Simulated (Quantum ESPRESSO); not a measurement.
# B2Au (P1) in Quantum ESPRESSO: reference runs

Aim: a first look at B2Au with PBE, on the cell as given.

Program: Quantum ESPRESSO 7.5. These are calculated values, not measurements. Logs are shortened: lines on timing, memory, paths and dates and some standing lists are left out, and cuts for length are marked.

### 1 The structure

The typed cell holds 3 atoms: a = 3.140 Å, b = 3.140 Å, c = 3.520 Å, α = 90.00°, β = 90.00°, γ = 120.00°.

### 2 Single point, PBE

The input, pw.in:

```
&CONTROL
  calculation = 'scf'
  prefix = 'pwscf'
  outdir = './tmp'
  pseudo_dir = './pseudo'
  tprnfor = .true.
  tstress = .true.
  disk_io = 'low'
/
&SYSTEM
  ibrav = 0
  nat = 3
  ntyp = 2
  ecutwfc = 60
  ecutrho = 440
  nbnd = 19
  occupations = 'smearing'
  smearing = 'fd'
  degauss = 0.00367493
/
&ELECTRONS
  conv_thr = 6d-10
  electron_maxstep = 120
  mixing_beta = 0.5
/
ATOMIC_SPECIES
B     10.8100 b_pbe_v1.4.uspp.F.UPF
Au   196.9666 Au_ONCV_PBE-1.0.oncvpsp.upf
CELL_PARAMETERS angstrom
   3.1400001000    0.0000000000    0.0000000000
  -1.5700000500    2.7193198500    0.0000000000
   0.0000000000    0.0000000000    3.5200000000
ATOMIC_POSITIONS crystal
B      0.3173302200    0.6770977100    0.5195926300
B      0.6506635600    0.3437643800    0.5195926300
Au     0.0320062200    0.9791379200    0.9608147400
K_POINTS automatic
10 10 8 0 0 0
```

The input, pp_density.in:

```
&INPUTPP
  prefix = 'pwscf'
  outdir = './tmp'
  filplot = 'density.dat'
  plot_num = 0
/
&PLOT
  nfile = 1
  filepp(1) = 'density.dat'
  iflag = 3
  output_format = 6
  fileout = 'density.cube'
/
```

The input, pp_potential.in:

```
&INPUTPP
  prefix = 'pwscf'
  outdir = './tmp'
  filplot = 'potential.dat'
  plot_num = 11
/
&PLOT
  nfile = 1
  filepp(1) = 'potential.dat'
  iflag = 3
  output_format = 6
  fileout = 'potential.cube'
/
```

Potentials or basis: SSSP 1.3 efficiency PBE.

Command:

```
OMP_NUM_THREADS=1 pw.x -in pw.in > pw.out
OMP_NUM_THREADS=1 pp.x -in pp_density.in > pp_density.out
OMP_NUM_THREADS=1 pp.x -in pp_potential.in > pp_potential.out
```

pw.out:

```text
This program is part of the open-source Quantum ESPRESSO suite
     for quantum simulation of materials; please cite
[... 6 lines left out ...]
     --------------------
     sticks:   dense  smooth     PW     G-vecs:    dense   smooth      PW
     Sum        1069     583    169                31605    12735    2119

     Using Slab Decomposition

     bravais-lattice index     =            0
     lattice parameter (alat)  =       5.9337  a.u.
     unit-cell volume          =     202.8286 (a.u.)^3
     number of atoms/cell      =            3
     number of atomic types    =            2
     number of electrons       =        25.00
     number of Kohn-Sham states=           19
     kinetic-energy cutoff     =      60.0000  Ry
     charge density cutoff     =     440.0000  Ry
     scf convergence threshold =      6.0E-10
     mixing beta               =       0.5000
     number of iterations used =            8  plain     mixing
     Exchange-correlation= PBE
                           (   1   4   3   4   0   0   0)

     celldm(1)=   5.933740  celldm(2)=   0.000000  celldm(3)=   0.000000
     celldm(4)=   0.000000  celldm(5)=   0.000000  celldm(6)=   0.000000

     crystal axes: (cart. coord. in units of alat)
               a(1) = (   1.000000   0.000000   0.000000 )
               a(2) = (  -0.500000   0.866025   0.000000 )
               a(3) = (   0.000000   0.000000   1.121019 )

     reciprocal axes: (cart. coord. in units 2 pi/alat)
               b(1) = (  1.000000  0.577350 -0.000000 )
               b(2) = (  0.000000  1.154701  0.000000 )
               b(3) = (  0.000000 -0.000000  0.892045 )

     PseudoPot. # 1 for B  read from file:
     b_pbe_v1.4.uspp.F.UPF
     Pseudo is Ultrasoft + core correction, Zval =  3.0
     Generated by new atomic code, or converted to UPF format
     Using radial grid of  781 points,  4 beta functions with:
                l(1) =   0
                l(2) =   0
                l(3) =   1
                l(4) =   1
     Q(r) pseudized with  8 coefficients,  rinner =    1.100   1.100   1.100

     PseudoPot. # 2 for Au read from file:
     Au_ONCV_PBE-1.0.oncvpsp.upf
     Pseudo is Norm-conserving, Zval = 19.0
     Generated using ONCVPSP code by D. R. Hamann
     Using radial grid of 1278 points,  8 beta functions with:
                l(1) =   0
                l(2) =   0
                l(3) =   1
                l(4) =   1
                l(5) =   2
                l(6) =   2
                l(7) =   3
                l(8) =   3

     atomic species   valence    mass     pseudopotential
     B                 3.00    10.81000     B ( 1.00)
     Au               19.00   196.96660     Au( 1.00)

     No symmetry found

   Cartesian axes

     site n.     atom                  positions (alat units)
         1        B      tau(   1) = (  -0.0212186   0.5863838   0.5824732  )
         2        B      tau(   2) = (   0.4787814   0.2977087   0.5824732  )
         3        Au     tau(   3) = (  -0.4575627   0.8479583   1.0770916  )

     number of k points=   404  Fermi-Dirac smearing, width (Ry)=  0.0037

     Number of k-points >= 100: set verbosity='high' to print them.

     Dense  grid:    31605 G-vectors     FFT dimensions: (  40,  40,  45)

     Smooth grid:    12735 G-vectors     FFT dimensions: (  30,  30,  36)

     Initial potential from superposition of free atoms

     starting charge      24.9993, renormalised to      25.0000
     Starting wfcs are   18 randomized atomic wfcs +    1 random wfcs

     Self-consistent Calculation

     iteration #  1     ecut=    60.00 Ry     beta= 0.50
     Davidson diagonalization with overlap
     ethr =  1.00E-02,  avg # of iterations =  3.6

     total energy              =    -287.14221875 Ry
     estimated scf accuracy    <       0.35341563 Ry

     iteration #  2     ecut=    60.00 Ry     beta= 0.50
     Davidson diagonalization with overlap
     ethr =  1.41E-03,  avg # of iterations =  2.7

     total energy              =    -287.23174832 Ry
     estimated scf accuracy    <       0.14229544 Ry

     iteration #  3     ecut=    60.00 Ry     beta= 0.50
     Davidson diagonalization with overlap
     ethr =  5.69E-04,  avg # of iterations =  2.0

     total energy              =    -287.26076554 Ry
     estimated scf accuracy    <       0.00291928 Ry

     iteration #  4     ecut=    60.00 Ry     beta= 0.50
     Davidson diagonalization with overlap
     ethr =  1.17E-05,  avg # of iterations =  4.8

     total energy              =    -287.26119848 Ry
     estimated scf accuracy    <       0.00023211 Ry

     iteration #  5     ecut=    60.00 Ry     beta= 0.50
     Davidson diagonalization with overlap
     ethr =  9.28E-07,  avg # of iterations =  2.4

     total energy              =    -287.26121660 Ry
     estimated scf accuracy    <       0.00001552 Ry

     iteration #  6     ecut=    60.00 Ry     beta= 0.50
     Davidson diagonalization with overlap
     ethr =  6.21E-08,  avg # of iterations =  2.1

     total energy              =    -287.26121802 Ry
     estimated scf accuracy    <       0.00000056 Ry

     iteration #  7     ecut=    60.00 Ry     beta= 0.50
     Davidson diagonalization with overlap
     ethr =  2.23E-09,  avg # of iterations =  3.5

     total energy              =    -287.26121818 Ry
     estimated scf accuracy    <       0.00000004 Ry

     iteration #  8     ecut=    60.00 Ry     beta= 0.50
     Davidson diagonalization with overlap
     ethr =  1.70E-10,  avg # of iterations =  2.2

     total energy              =    -287.26121819 Ry
     estimated scf accuracy    <          2.5E-09 Ry

     iteration #  9     ecut=    60.00 Ry     beta= 0.50
     Davidson diagonalization with overlap
     ethr =  9.83E-12,  avg # of iterations =  2.2

     End of self-consistent calculation

     Number of k-points >= 100: set verbosity='high' to print the bands.

     the Fermi energy is    17.0038 ev

!    total energy              =    -287.26121819 Ry
     estimated scf accuracy    <          6.1E-11 Ry
     smearing contrib. (-TS)   =      -0.00083881 Ry
     internal energy E=F+TS    =    -287.26037938 Ry

     The total energy is F=E-TS. E is the sum of the following terms:
     one-electron contribution =    -110.52126813 Ry
     hartree contribution      =      66.37516262 Ry
     xc contribution           =     -31.34539309 Ry
     ewald contribution        =    -211.76888076 Ry

     convergence has been achieved in   9 iterations

     Forces acting on atoms (cartesian axes, Ry/au):

     atom    1 type  1   force =     0.00344836   -0.00650796   -0.04482414
     atom    2 type  1   force =    -0.01632307    0.01198577   -0.04249599
     atom    3 type  2   force =     0.01287471   -0.00547781    0.08732012

     Total force =     0.110000     Total SCF correction =     0.000042

     Computing stress (Cartesian axis) and pressure

          total   stress  (Ry/bohr**3)                   (kbar)     P=      175.17
   0.00068757  -0.00006144  -0.00025437          101.14       -9.04      -37.42
  -0.00006144   0.00057639   0.00010818           -9.04       84.79       15.91
  -0.00025437   0.00010818   0.00230841          -37.42       15.91      339.58

=------------------------------------------------------------------------------=
   JOB DONE.
=------------------------------------------------------------------------------=
```

It took 1.9 min on 1 thread of Intel Xeon Platinum 8488C (Sapphire Rapids), shared host; peak memory 0.27 GiB.

Results:

- Free energy: -3908.3880 eV
- Pressure: 17.5 GPa
- Largest force: 2.274 eV/Å
- Band gap on the k mesh: none (metal or under the smearing width)

Forces on the atoms (eV/Å):
```
B    0.089 -0.167 -1.152
B   -0.420  0.308 -1.093
Au   0.331 -0.141  2.245
```

Stress tensor (GPa, compression positive):
```
10.11 -0.90 -3.74
-0.90  8.48  1.59
-3.74  1.59 33.96
```

Levels at points of the mesh, in eV from the Fermi level:
| k point | band 9 | band 10 | band 11 | band 12 | band 13 | band 14 | band 15 | band 16 | band 17 | band 18 |
| --- | --- | --- | --- | --- | --- | --- | --- | --- | --- | --- |
| (0.00, 0.00, 0.00) | -4.62 | -4.45 | -2.90 | 0.58 | 0.76 | 2.80 | 5.30 | 5.50 | 6.24 | 8.52 |
| (0.00, 0.00, -0.50) | -5.12 | -5.10 | -4.51 | -0.12 | -0.10 | 6.15 | 7.78 | 8.15 | 8.30 | 9.41 |
| (0.00, -0.50, 0.00) | -5.12 | -3.65 | -2.69 | -2.48 | 2.46 | 3.06 | 3.74 | 6.22 | 8.23 | 13.29 |
| (0.00, -0.50, -0.50) | -4.18 | -3.96 | -3.54 | -1.18 | -0.45 | 0.05 | 4.94 | 7.09 | 9.94 | 12.66 |
| (0.50, -0.50, 0.00) | -5.18 | -3.65 | -2.69 | -2.66 | 2.07 | 3.23 | 3.94 | 6.24 | 8.53 | 13.23 |
| (-0.50, 0.00, 0.00) | -5.13 | -3.65 | -2.69 | -2.52 | 2.35 | 3.11 | 3.79 | 6.23 | 8.30 | 13.27 |
| (0.50, -0.50, -0.50) | -4.25 | -3.81 | -3.58 | -1.24 | -0.26 | 0.50 | 4.42 | 8.06 | 8.69 | 12.76 |
| (-0.50, 0.00, -0.50) | -4.21 | -3.91 | -3.55 | -1.20 | -0.39 | 0.14 | 4.83 | 7.23 | 9.73 | 12.69 |

Caveat: so large a pressure means that the cell lies far from this level's equilibrium, or that cutoff or potentials fall short; forces of over 1 eV/Å show positions far from the minimum, so gaps and moduli don't describe the material at rest.
